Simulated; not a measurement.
# CdTe (F-43m): notebook, part 2 of 2

Earlier steps stand in the parts before.

### Step 4. Relaxation of cell and atoms, rPW86-PBE+rVV10

Contents of input.yaml:

```yaml
crystal:
  lattice:
    - [0.0, 3.205, 3.205]
    - [3.205, 0.0, 3.205]
    - [3.205, 3.205, 0.0]
  atoms:
    - { symbol: Te, position: [0.75, 0.75, 0.75] }
    - { symbol: Cd, position: [0.0, 0.0, 0.0] }
hamiltonian:
  xc: { exchange: rpw86, correlation: pbe }
  pseudopotentials: { kind: paw }
  dispersion: rvv10
kpoints:
  mp_grid: { grid: [7, 7, 7] }
scf:
  occupations: { method: fermi_dirac, width: 0.05 }
output:
  forces: true
  stress: true
relax:
  f_tol: 0.01
  max_steps: 40
  cell: { stress_tol: 0.05 }
```

Potentials or basis: built-in PAW.

Run with:

```
dft run input.yaml --threads 2 --pin off --max-ram 5120MiB --backend cpu --events-out ev --progress --plain --runs-dir out
```

The log of the run:

```text
Warning: RAYON_NUM_THREADS=2 ignored (pool sized by the plan → 2); use --threads N
Engine: dft, aarch64-unknown-linux-gnu
Pseudopotentials: kind: paw
Pseudopotential: Te, paw, valence charge 16, recommended cutoff 420 eV (normal), Te.paw
Pseudopotential: Cd, paw, valence charge 20, recommended cutoff 420 eV (normal), Cd.paw
Functional definition: unnamed
  exchange = rpw86_x
  correlation = pbe_c + rvv10(6.3, 0.0093)
Crystal: 2 atoms, lattice volume = 65.844 Å³
Basis set: ecut = 420 eV, 1243 PW (Γ), exchange–correlation on 72×72×72 points (8 copies of the dense FFT grid, shifted against one another)
Bands: 22, of which v1, the nominal top of the filled ones, is band 18 counted from 1 (17 counted from 0)
Symmetry: 24 space group operations
Space group: F-43m (ITA 216), of the structure as read, at distance tolerance 4.0e-5 Å
k-points: 20 of 343 (time reversal used)
Non-local potential: Te, projectors of the file, l = 0: 2, l = 1: 2, l = 2: 2, l = 3: 2
Non-local potential: Cd, projectors of the file, l = 0: 3, l = 1: 2, l = 2: 2, l = 3: 1
PAW form: soft (Blöchl's): semilocal exchange-correlation on the pseudo side does not see the compensation charge
rVV10 density: all electrons in the spheres
PAW frozen core: Te, regenerated for the run's functional, and the local potential with it (the file was generated under x = pbe(κ = 0.804, μ = 0.2195149727645171), c = pbe(β = 0.06672455060314922))
PAW frozen core: Cd, regenerated for the run's functional, and the local potential with it (the file was generated under x = pbe(κ = 0.804, μ = 0.2195149727645171), c = pbe(β = 0.06672455060314922))
PAW one-centre angular grid: Te, 590 points (default); XC on 96 Gauss nodes
PAW one-centre angular grid: Cd, 590 points (default); XC on 96 Gauss nodes
Initial density: superposition of atomic densities (neutral atoms: chi_scale 0, normalization atom), corrected by the library's trained network
Initial wavefunctions: pseudopotential atomic-orbital guess
Functional: x = rpw86, c = pbe(β = 0.06672455060314922) + rvv10(b = 6.3, C = 0.0093)
SCF iter   1: F=—  HF=-15324.214223 eV  |F-HF|=—  |Δ(HF+E_count)|=         —  Δρ=5.64e-3  dr2=2.95e-2  ethr=1.77e-3  ⟨swp⟩=6.0  Hψ=2074  notcnv=0
preconditioner: auto → none  [insulator: Δε(μ)=0.578 eV  Ē_g=11.338 eV  σ=0.050 eV  W_gap=0.99  n_scr=14 (ndim 8)  ℏωp=19.4 eV  f_vac=0.180  D(μ)=0.00/eV (n_scr^D=0)  ε∞_Penn≈3.9]
SCF iter   2: F=—  HF=-15324.202280 eV  |F-HF|=—  |Δ(HF+E_count)|=   1.19e-2  Δρ=1.26e-3  dr2=8.29e-4  ethr=8.19e-5  ⟨swp⟩=2.0  Hψ=859  notcnv=0
SCF iter   3: F=—  HF=-15324.202169 eV  |F-HF|=—  |Δ(HF+E_count)|=   1.12e-4  Δρ=5.95e-4  dr2=1.67e-4  ethr=2.30e-6  ⟨swp⟩=2.0  Hψ=542  notcnv=0
SCF iter   4: F=—  HF=-15324.202174 eV  |F-HF|=—  |Δ(HF+E_count)|=   5.61e-6  Δρ=2.58e-4  dr2=4.68e-5  ethr=4.64e-7  ⟨swp⟩=3.1  Hψ=789  notcnv=0
SCF iter   5: F=—  HF=-15324.202168 eV  |F-HF|=—  |Δ(HF+E_count)|=   5.85e-6  Δρ=4.99e-5  dr2=6.41e-7  ethr=1.30e-7  ⟨swp⟩=2.0  Hψ=600  notcnv=0
SCF iter   6: F=-15324.202168 eV  HF=-15324.202168 eV  |F-HF|=4.69e-8  |Δ(HF+E_count)|=   3.61e-8  Δρ=8.47e-6  dr2=3.32e-8  ethr=2.78e-10  ⟨swp⟩=5.0  Hψ=1700  notcnv=0
SCF 1 converged in 6 iterations: F = -15324.202168 eV  dr2 = 3.32e-8
relax step   1: F+E_penalty+E_count = -15324.20216833 eV  Δ(F+E_penalty+E_count) = +0.000e0 eV  max|allowed force component| = 8.905e-17 eV/Å  Δτ_max = 0.0000 Å  P = +4.526 GPa  Ω = 65.844 Å³  (6 SCF iters, dr2 threshold 1.00e-7 eV, accepted)
Crystal: 2 atoms, lattice volume = 75.950 Å³
Basis set: ecut = 420 eV, 1459 PW (Γ), exchange–correlation on 72×72×72 points (8 copies of the dense FFT grid, shifted against one another)
rVV10 density: all electrons in the spheres
Initial density: handed on by an earlier stage of this run
Initial wavefunctions: those handed on with the density
[... 21 lines left out ...]
Crystal: 2 atoms, lattice volume = 72.549 Å³
Basis set: ecut = 420 eV, 1411 PW (Γ), exchange–correlation on 72×72×72 points (8 copies of the dense FFT grid, shifted against one another)
rVV10 density: all electrons in the spheres
iter 1 solved again at ethr=1.46e-7 eV; its pass at ethr=3.10e-3 eV (dr2=5.24e-5 eV) is discarded
SCF iter   1: F=—  HF=-15324.285945 eV  |F-HF|=—  |Δ(HF+E_count)|=         —  Δρ=1.67e-4  dr2=2.22e-5  ethr=1.46e-7  ⟨swp⟩=3.0  Hψ=2553  notcnv=0
preconditioner: auto → none  [insulator: Δε(μ)=0.353 eV  Ē_g=10.993 eV  σ=0.050 eV  W_gap=0.93  n_scr=14 (ndim 8)  ℏωp=18.5 eV  f_vac=0.191  D(μ)=0.01/eV (n_scr^D=0)  ε∞_Penn≈3.8]
SCF iter   2: F=—  HF=-15324.285938 eV  |F-HF|=—  |Δ(HF+E_count)|=   6.33e-6  Δρ=6.58e-5  dr2=3.23e-6  ethr=6.18e-8  ⟨swp⟩=2.4  Hψ=573  notcnv=0
SCF iter   3: F=—  HF=-15324.285938 eV  |F-HF|=—  |Δ(HF+E_count)|=   3.44e-7  Δρ=1.91e-5  dr2=2.24e-7  ethr=8.98e-9  ⟨swp⟩=2.0  Hψ=621  notcnv=0
SCF iter   4: F=-15324.285938 eV  HF=-15324.285938 eV  |F-HF|=7.48e-9  |Δ(HF+E_count)|=   4.07e-8  Δρ=6.86e-6  dr2=2.07e-8  ethr=5.56e-10  ⟨swp⟩=5.0  Hψ=1519  notcnv=0
SCF 4 converged in 4 iterations: F = -15324.285938 eV  dr2 = 2.07e-8
relax step   4: F+E_penalty+E_count = -15324.28593789 eV  Δ(F+E_penalty+E_count) = -7.767e-4 eV  max|allowed force component| = 3.730e-17 eV/Å  Δτ_max = 0.0000 Å  P = +0.026 GPa  Ω = 72.549 Å³  energy of the carried Pulay correction = -3.032e-3 eV  (4 SCF iters, dr2 threshold 2.00e-7 eV, accepted)
rVV10 density: all electrons in the spheres
Initial wavefunctions: pseudopotential atomic-orbital guess (no wavefunctions were taken with the density)
iter 1 solved again at ethr=1.05e-7 eV; its pass at ethr=3.10e-3 eV (dr2=3.76e-5 eV) is discarded
SCF iter   1: F=—  HF=-15324.288578 eV  |F-HF|=—  |Δ(HF+E_count)|=         —  Δρ=2.84e-4  dr2=7.75e-6  ethr=1.05e-7  ⟨swp⟩=4.0  Hψ=3248  notcnv=0
preconditioner: auto → none  [insulator: Δε(μ)=0.352 eV  Ē_g=10.992 eV  σ=0.050 eV  W_gap=0.93  n_scr=14 (ndim 8)  ℏωp=18.5 eV  f_vac=0.194  D(μ)=0.01/eV (n_scr^D=0)  ε∞_Penn≈3.8]
SCF iter   2: F=—  HF=-15324.288620 eV  |F-HF|=—  |Δ(HF+E_count)|=   4.20e-5  Δρ=1.29e-4  dr2=1.98e-6  ethr=2.15e-8  ⟨swp⟩=2.0  Hψ=780  notcnv=0
SCF iter   3: F=—  HF=-15324.288633 eV  |F-HF|=—  |Δ(HF+E_count)|=   1.30e-5  Δρ=4.40e-5  dr2=5.01e-7  ethr=5.51e-9  ⟨swp⟩=2.0  Hψ=612  notcnv=0
SCF iter   4: F=—  HF=-15324.288634 eV  |F-HF|=—  |Δ(HF+E_count)|=   8.02e-7  Δρ=8.96e-6  dr2=2.21e-8  ethr=1.39e-9  ⟨swp⟩=2.0  Hψ=787  notcnv=0
SCF iter   5: F=—  HF=-15324.288634 eV  |F-HF|=—  |Δ(HF+E_count)|=   5.57e-8  Δρ=2.74e-6  dr2=1.22e-9  ethr=6.14e-11  ⟨swp⟩=2.0  Hψ=600  notcnv=0
SCF iter   6: F=—  HF=-15324.288634 eV  |F-HF|=—  |Δ(HF+E_count)|=   7.19e-9  Δρ=4.34e-7  dr2=3.17e-11  ethr=3.39e-12  ⟨swp⟩=2.4  Hψ=656  notcnv=0
SCF iter   7: F=-15324.288634 eV  HF=-15324.288634 eV  |F-HF|=0.00e0  |Δ(HF+E_count)|=  1.56e-10  Δρ=5.60e-8  dr2=1.41e-12  ethr=1.00e-12  ⟨swp⟩=6.0  Hψ=1889  notcnv=0
SCF 5 converged in 7 iterations: F = -15324.288634 eV  dr2 = 1.41e-12
relax step   5: F+E_penalty+E_count = -15324.28863365 eV  Δ(F+E_penalty+E_count) = -2.696e-3 eV  max|allowed force component| = 4.337e-17 eV/Å  Δτ_max = 0.0000 Å  P = +0.003 GPa  Ω = 72.549 Å³  stress off target by 3.47e-3 GPa  SCF on the basis re-selected at this cell (its energy is not comparable with the rows above)  (7 SCF iters)
basis re-selected at this cell: Δ(F+E_penalty+E_count) = -2.696e-3 eV, ΔP = -0.023 GPa vs the last step (what re-selecting the basis moved, of the pressure what is left beyond the Pulay correction that the steps carried, after the strain that the cell walked since its last selection, with what the two solves' SCF thresholds leave and, on support functions, any second-order correction that the steps lacked; it is no measure of the basis error at this ecutwfc). This SCF's stress stands 3.47e-3 GPa from its target on what of the cell is left free (relax.cell.stress_tol is 5.00e-2 GPa) and its largest allowed force component is 4.34e-17 eV/Å (relax.f_tol is 1.00e-2 eV/Å): within both
SCF converged after 7 iterations
Free energy (F): -15324.288634 eV
Harris-Foulkes:  -15324.288634 eV  (|F-HF|=0.00e0)
Internal energy: -15324.288473 eV  (E = F + TS)
E sigma→0 (E₀):  -15324.288553 eV
Entropy (-TS):   -0.000161 eV (-0.080 meV/atom)
Fermi energy:    6.825405 eV
--- Per-component energies (eV) ---
  E_band       = -816.438174
  E_kinetic    = 685.131252
  E_local      = -5541.769689  (includes V_loc(G=0)·N_el)
  E_nonlocal   = -288.194363
  E_hartree    = 2784.532443
  E_xc         = -293.654773
  E_vxc        = -323.731535  (∫ρ·V_xc dr)
  E_paw        = -8841.081060  (= ΣΔE_a)
  E_vpaw       = -916.938758  (= ΣTr[D̂ρ^β])
  E_aug_tail   = -0.000073  (compensation charges beyond the density's cutoff)
  E_ewald      = -3828.940654
  E_core_change = -0.311555  (= ΣΔE_core)
  E_smearing   = -0.000161  (= −TS)
  E_closure    = 0.000000  (closes the sum)
  Σ components = -15324.288634   (vs F -15324.288634, Δ=0.00e0)
--- Forces (eV/Å), atoms counted from 1 ---
  atom   1  Te     0.00000000    -0.00000000    -0.00000000
  atom   2  Cd    -0.00000000     0.00000000     0.00000000
  max |Σ_I F_I| component: 7.05e-17 eV/Å
--- Stress (GPa, compression-positive) ---
        0.003468      -0.000000      -0.000000
       -0.000000       0.003468       0.000000
       -0.000000       0.000000       0.003468
  P = ⅓ Tr σ = 0.0035 GPa (0.035 kbar)
--- Relaxed structure (4 steps of the walk, 4 accepted, 1 SCFs on fresh bases) ---
  F+E_penalty+E_count = -15324.28863365 eV   max|allowed force component| = 4.337e-17 eV/Å   (the final SCF, on the basis selected at the relaxed cell)
  cell:  # Å, volume = 72.5494 Å³
    - [2.4457785757898824e-33, 3.310304294728841, 3.310304294728841]
    - [3.310304294728841, 7.32459729728741e-33, 3.310304294728841]
    - [3.310304294728841, 3.310304294728841, 6.58576835251755e-33]
  atoms:
    - { symbol: Te, position: [0.75, 0.75, 0.75] }
    - { symbol: Cd, position: [9.61462686745578e-34, -8.26256996421981e-34, -1.1567597949907736e-33] }
```

It took 11 s on 2 threads of Arm Neoverse V1, shared host; peak memory 0.4 GiB.

What came out:

```
Free energy                            : -15324.2886 eV
Relaxed volume                         : 36.27 Å³/atom
Relaxed cell                           : a = 4.681 Å, b = 4.681 Å, c = 4.681 Å, α = 60.00°, β = 60.00°, γ = 60.00°
Space group after relaxing (to 0.05 Å) : F-43m (No. 216)
Energy gained by relaxing              : 43.2 meV/atom
Ionic steps                            : 5
Pressure after relaxing                : 0.0 GPa
```

Step by step:
```csv
step,energy change (eV),largest force (eV/Å),volume (Å³)
1,0.0000,0.0000,65.84
2,-0.0662,0.0000,75.95
3,-0.0830,0.0000,73.18
4,-0.0838,0.0000,72.55
5,-0.0865,0.0000,72.55
```

Final structure:
```xyz
2
Lattice="0.0000 3.3103 3.3103 3.3103 0.0000 3.3103 3.3103 3.3103 0.0000" Properties=species:S:1:pos:R:3 pbc="T T T"
Te    4.9655    4.9655    4.9655
Cd    0.0000    0.0000    0.0000
```

Caveat: the plane-wave basis is chosen anew once the cell has moved, so the energies of steps on either side of that aren't comparable; the volume moved by +10 % from the deposited cell, more than functionals usually miss; the PAW data sets come from PBE, with cores solved anew for the run's functional, which leaves a small shift of forces and pressure. The run has no spin-orbit coupling, so splittings on Te are missing.

### Step 5. Relaxation of cell and atoms, exchange-only PBE

input.yaml, as its differences from that of step 4:

```diff
@@ -9,5 +9,4 @@
 hamiltonian:
-  xc: { exchange: rpw86, correlation: pbe }
+  xc: { exchange: pbe, correlation: none }
   pseudopotentials: { kind: paw }
-  dispersion: rvv10
 kpoints:
```

Run with:

```
dft run input.yaml --threads 2 --pin off --max-ram 5120MiB --backend cpu --events-out ev --progress --plain --runs-dir out
```

It took 13 s on 2 threads of Arm Neoverse V1, shared host; peak memory 0.38 GiB.

The run converged. Its results:

```
Free energy                            : -15089.3155 eV
Relaxed volume                         : 43.67 Å³/atom
Relaxed cell                           : a = 4.980 Å, b = 4.980 Å, c = 4.980 Å, α = 60.00°, β = 60.00°, γ = 60.00°
Space group after relaxing (to 0.05 Å) : F-43m (No. 216)
Energy gained by relaxing              : 293.3 meV/atom
Ionic steps                            : 8
Pressure after relaxing                : 0.0 GPa
```

The path:
| step | energy change (eV) | largest force (eV/Å) | volume (Å³) |
| --- | --- | --- | --- |
| 1 | 0.0000 | 0.0000 | 65.84 |
| 2 | -0.4590 | 0.0000 | 75.95 |
| 3 | -0.5664 | 0.0000 | 82.86 |
| 4 | -0.5799 | 0.0000 | 86.17 |
| 5 | -0.5802 | 0.0000 | 86.82 |
| 6 | -0.5863 | 0.0000 | 86.82 |
| 7 | -0.5865 | 0.0000 | 87.34 |
| 8 | -0.5866 | 0.0000 | 87.34 |

Final structure:
```
Te Cd
1.0
     0.00000    3.52155    3.52155
     3.52155    0.00000    3.52155
     3.52155    3.52155    0.00000
Te Cd
1 1
Direct
  0.75000 0.75000 0.75000
  0.00000 0.00000 0.00000
```

Caveat: the volume moved by over 15 %; the plane-wave basis is chosen anew once the cell has moved, so the energies of steps on either side of that aren't comparable; the volume moved by +33 % from the deposited cell, more than functionals usually miss; the PAW data sets come from PBE, with cores solved anew for the run's functional, which leaves a small shift of forces and pressure.

### Step 6. Single point, PBE

input.yaml, as its differences from that of step 5:

```diff
@@ -9,3 +9,3 @@
 hamiltonian:
-  xc: { exchange: pbe, correlation: none }
+  xc: pbe
   pseudopotentials: { kind: paw }
@@ -15,2 +15,4 @@
   occupations: { method: fermi_dirac, width: 0.05 }
+basis:
+  ecutwfc: "300 eV"
 output:
@@ -18,5 +20,2 @@
   stress: true
-relax:
-  f_tol: 0.01
-  max_steps: 40
-  cell: { stress_tol: 0.05 }
+  eigenvalues: true
```

Potentials or basis: built-in PAW.

Run with:

```
dft run input.yaml --threads 2 --pin off --max-ram 5120MiB --backend cpu --events-out ev --progress --plain --runs-dir out
```

Wall time 1.1 s (2 threads of Arm Neoverse V1, shared host); peak memory 0.3 GiB.

It converged, with:

```
Free energy            : -15235.0745 eV
Pressure               : 4.3 GPa
Band gap on the k mesh : 0.87 eV, direct
```

Levels at points of the mesh, in eV from the valence-band top:
| k point | band 14 | band 15 | band 16 | band 17 | band 18 | band 19 | band 20 | band 21 | band 22 |
| --- | --- | --- | --- | --- | --- | --- | --- | --- | --- |
| (0.00, 0.00, 0.00) | -8.14 | -8.14 | 0.00 | 0.00 | 0.00 | 0.87 | 4.60 | 4.60 | 4.60 |

Caveat: odd divisions of the mesh miss points on the zone boundary, where band edges often lie, so the gap on the mesh can be too wide; the pressure holds a Pulay correction of +5.2 GPa for the finite cutoff; spin-orbit coupling is left out, which moves the levels of the heavy elements; the cutoff lies under the one recommended for these potentials.

### Step 7. Summary

```tsv
task	level	cell	cutoff (eV)	gap on the mesh (eV)	pressure (GPa)	relaxed volume (Å³/atom)
relaxation of cell and atoms	LDA	relaxed	420	0.61	0.0	32.92
relaxation of cell and atoms	RPBE+D4	relaxed	420	0.87	0.0	34.60
relaxation of cell and atoms	rPW86-PBE+rVV10	relaxed	420	-	0.0	36.27
relaxation of cell and atoms	exchange-only PBE	relaxed	420	-	0.0	43.67
single point	PBE	as given	300	0.87	4.3	-
```

Alike in all rows: potentials or basis built-in PAW; no spin polarisation; k mesh 7 × 7 × 7; smearing fermi-dirac 0.05 eV.

Caveats: the plane-wave basis is chosen anew once the cell has moved, so the energies of steps on either side of that aren't comparable (some runs); the PAW data sets come from PBE, with cores solved anew for the run's functional, which leaves a small shift of forces and pressure (some runs); odd divisions of the mesh miss points on the zone boundary, where band edges often lie, so the gap on the mesh can be too wide (some runs); spin-orbit coupling is left out, which moves the levels of the heavy elements (some runs); the volume moved by +10 % from the deposited cell, more than functionals usually miss (some runs); the volume moved by over 15 % (some runs); the volume moved by +33 % from the deposited cell, more than functionals usually miss (some runs).

Total energies depend on the potentials used, so only differences within one code and one set of settings carry meaning.

### Step 8. How close it comes

Step 6. Against the measured gap of CdTe, 1.607 eV (0 K; a printed reference work, data compilation), the calculated 0.87 eV is off by -0.74 eV. Spin-orbit coupling on Cd, Te is left out. The value is that of PBE, without temperature or zero-point motion. Semilocal functionals fall short of measured gaps as a rule.
